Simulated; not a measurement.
## NbRh: relaxation of cell and atoms with LDA

NbRh:

```
Rh Nb
1.0
     2.84200    0.00000    0.00000
     0.00000    2.84200    0.00000
     0.00000    0.00000    3.80900
Rh Nb
1 1
Direct
  0.50000 0.50000 0.50000
  0.00000 0.00000 0.00000
```

```json
{"Program": "unnamed code", "Task": "relaxation of cell and atoms", "Functional": "LDA", "Potentials or basis": "built-in PAW", "Cutoff": "420 eV (not typed: the program's choice for these potentials)", "k mesh": "9 × 9 × 7", "Occupations": "fermi-dirac, width 0.05 eV", "Spin": "no spin polarisation"}
```

```yaml
Relaxed_volume: 14.99 Å³/atom
Relaxed_cell: a = 2.801 Å, b = 2.801 Å, c = 3.821 Å, α = 90.00°, β = 90.00°, γ = 90.00°
Space_group_after_relaxing_to_0.05_Å: P4/mmm (No. 123)
Energy_gained_by_relaxing: 9.5 meV/atom
Ionic_steps: 5
Pressure_after_relaxing: 0.0 GPa
Band_gap_on_the_k_mesh: none (metal or under the smearing width)
```

Step by step:
```tsv
step	energy change (eV)	largest force (eV/Å)	volume (Å³)
1	0.0000	0.0000	30.77
2	-0.0191	0.0000	30.05
3	-0.0193	0.0000	29.99
4	-0.0193	0.0000	29.98
5	-0.0191	0.0000	29.98
```

Final structure:
```
Rh Nb
1.0
     2.80133    0.00000    0.00000
     0.00000    2.80133    0.00000
     0.00000    0.00000    3.82075
Rh Nb
1 1
Direct
  0.50000 0.50000 0.50000
  0.00000 0.00000 0.00000
```

Levels at points of the mesh, in eV from the Fermi level:
```csv
k point,band 12,band 13,band 14,band 15,band 16,band 17,band 18,band 19
"(0.00, 0.00, 0.00)",-2.27,-2.27,-1.07,-0.57,1.17,4.38,4.38,4.41
```

Wall time 6.9 s on 2 threads of Arm Neoverse V1, with other jobs on the host, peak memory 0.33 GiB.

Caveat: the plane-wave basis is chosen anew once the cell has moved, so the energies of steps on either side of that aren't comparable; the PAW data sets come from PBE, with cores solved anew for the run's functional, which leaves a small shift of forces and pressure. LDA usually gives volumes a few per cent too small.
